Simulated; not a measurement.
Computed with an electronic-structure code, DFT PBE, scalar-relativistic, plane waves, PAW. All cells share a 420 eV cutoff and Γ-centred k meshes spaced at most about 0.3 Å⁻¹ (about 0.25 or finer for metals, 2π included). No spin polarisation.

These are static total energies at zero pressure.

Two relaxed structures of RbZn4As3:

A.

```
Rb Zn As
1.0
     4.20240    0.00000    0.00000
     0.00000    4.20240    0.00000
     0.00000    0.00000   10.54067
Rb Zn As
1 4 3
Direct
  0.00000 0.00000 0.50000
  0.00000 0.50000 0.15693
  0.50000 0.00000 0.15693
  0.00000 0.50000 0.84307
  0.50000 0.00000 0.84307
  0.50000 0.50000 0.28916
  0.50000 0.50000 0.71084
  0.00000 0.00000 0.00000
```

B.

```
Rb Zn As
1.0
     2.11190    1.21931   12.10249
    -2.11190    1.21931   12.10249
     0.00000   -2.43861   12.10249
Rb Zn As
1 4 3
Direct
  0.50000 0.50000 0.50000
  0.08233 0.08233 0.08233
  0.91767 0.91767 0.91767
  0.30401 0.30401 0.30401
  0.69599 0.69599 0.69599
  0.23624 0.23624 0.23624
  0.76376 0.76376 0.76376
  0.00000 0.00000 0.00000
```

Question: Which form is favoured at zero pressure, and by what margin per atom?

Answer: A is lower, by 17 meV/atom. A has space group P4/mmm (No. 123), 23.3 Å³/atom and no gap on its mesh; B has space group R-3m (No. 166), 23.4 Å³/atom and no gap. Counting As atoms around Rb and Zn (those within 1.25 times the shortest such distance or 1.15 times the sum of covalent radii; a plus sign parts nearer from farther groups; a slash parts the counts of unlike sites), A has Rb 8, Zn 4 and B has Rb 6, Zn 3+1/4. In A, Rb is surrounded by 8 As at 3.71 Å, 8 Zn at 4.18 Å and 4 Rb at 4.20 Å; around Zn lie 2 As at 2.52 Å, 2 As at 2.67 Å, 4 Zn at 2.97 Å, 1 Zn at 3.31 Å and 2 Rb at 4.18 Å; As on a site of symmetry 4mm is surrounded by 4 Zn at 2.52 Å and 4 Rb at 3.71 Å; 1 more site not described. In B, Rb has 6 As at 3.51 Å and 6 Zn at 3.91 Å; Zn on its first site has 3 As at 2.50 Å, 1 As at 2.99 Å, 3 Zn at 3.11 Å and 3 Rb at 3.91 Å; As on a site of symmetry 3m is surrounded by 4 Zn at 2.46–2.50 Å and 3 Rb at 3.51 Å; 2 more sites not described. Origin: A, reached from a measured cell (COD), among other starts; B, invented.

The k mesh leaves some 4 meV/atom of noise in the energy of each metallic cell. Cells relaxed within their symmetry can be saddle points.
